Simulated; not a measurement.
# A series in volume scale on AlN

All results are calculated. Free energy against uniform scaling of the volume at fixed shape and fractions; periodic cell, basis, potentials, k mesh and filling as listed.

The cell before it is scaled or strained (space group Fm-3m, No. 225):
```
AlN
1.0
      0.0000     1.9690     1.9690
      1.9690     0.0000     1.9690
      1.9690     1.9690     0.0000
Al N
1 1
Direct
  0.00000 0.00000 0.00000
  0.50000 0.50000 0.50000
```

Settings of every row: functional LDA; dispersion none; potentials all-electron LAPW; k mesh 8x8x8; k shift 0x0x0; occupations fixed; smearing width 0 eV; spin none.

| row | volume scale | V (Å³/atom) | energy above lowest point (meV/atom) |
| --- | --- | --- | --- |
| 1 | 0.92 | 7.023 | 144.3 |
| 2 | 0.96 | 7.328 | ? |
| 3 | 1 | 7.634 | 20.2 |
| 4 | 1.04 | 7.939 | 0 |
| 5 | 1.08 | 8.244 | 1.4 |

Question: what energy above lowest point should row 2 give?

Worked fit of energy above lowest point. Take u = (V_r/V)^(2/3) − 1 with V_r = 7.7865 Å³ an atom, which is twice the finite (Eulerian) strain; such expansions in the strain, on which the Birch-Murnaghan equation of state is built, carry the rest volume and the bulk modulus. The shown rows have u = 0.07122, 0.01327, -0.01285, -0.03735. Least squares give energy above lowest point = 7.16 + 763.9 × u + 16311 × u² meV/atom; a straight line predicts inner rows, each left out in turn, worse (root mean square 29 against 0.081 meV/atom). All shown rows lie on it to the printed digit. Its lowest point lies at u = -0.0234, or V = 8.068 Å³ an atom, and the curvature there gives the bulk modulus at fixed shape and fractions, B = (4/9)(1 + u)² E″(u)/V = 275 GPa. The withheld row has u = 0.04129, so the fit gives 7.16 + 763.9 × (0.04129) + 16311 × (0.04129)² = 66.5 meV/atom.

The calculation gave 66.4 meV/atom. The fit lies 0.1 meV/atom (0.069 % of the column's range) above it, one unit of the last digit.

Run times: 5 timed runs behind this (inputs of 2 atoms) needed 6.2 to 6.8 s of wall time each (median 6.6 s), on one thread of Arm Neoverse N1. The hosts were shared, so the times are rough. The program was a development build.
